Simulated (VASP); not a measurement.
BaC2, 3 atoms in the cell. It takes space group I4/mmm (No. 139, tetragonal). Conventional cell: a = 4.407 Å, b = 4.407 Å, c = 7.269 Å, α = 90.00°, β = 90.00°, γ = 90.00°. Ba (site symmetry 4/mmm) is surrounded by 10 C at 3.00 to 3.18 Å. C (site symmetry 4mm) is surrounded by 1 C at 1.26 Å. The cell comes from a database or a generator and needn't be the stable form of this composition.

```yaml
Program: VASP 6.6.1
Task: relaxation of cell and atoms
Functional: LDA
Potentials_or_basis: VASP PAW LDA potentials, release 64 (Ba_sv, C)
Cutoff: 600 eV
k_mesh: 9 × 9 × 9
Occupations: fermi-dirac, width 0.05 eV
Spin: no spin polarisation
Further_INCAR_settings: ALGO = Normal; EDIFF = 1e-06; IBRION = 2; EDIFFG = -0.005; NSW = 40; ISIF = 3
```

Potentials or basis: VASP PAW LDA potentials, release 64 (Ba_sv, C).

The run is started by

```bash
$ cat potpaw_LDA.64/Ba_sv/POTCAR potpaw_LDA.64/C/POTCAR > POTCAR
$ mpirun -np 1 vasp_std > vasp.out
```

Hardware: 1 thread of Intel(R) Xeon(R) 6975P-C (Granite Rapids), with other jobs on the host.

Question: Estimate the wall time of this run.

Answer: Wall time 4.8 min on 1 thread of Intel(R) Xeon(R) 6975P-C (Granite Rapids) (shared host), peak memory 0.26 GiB. Counts: scf iterations 108, k points 75, ion steps 20.
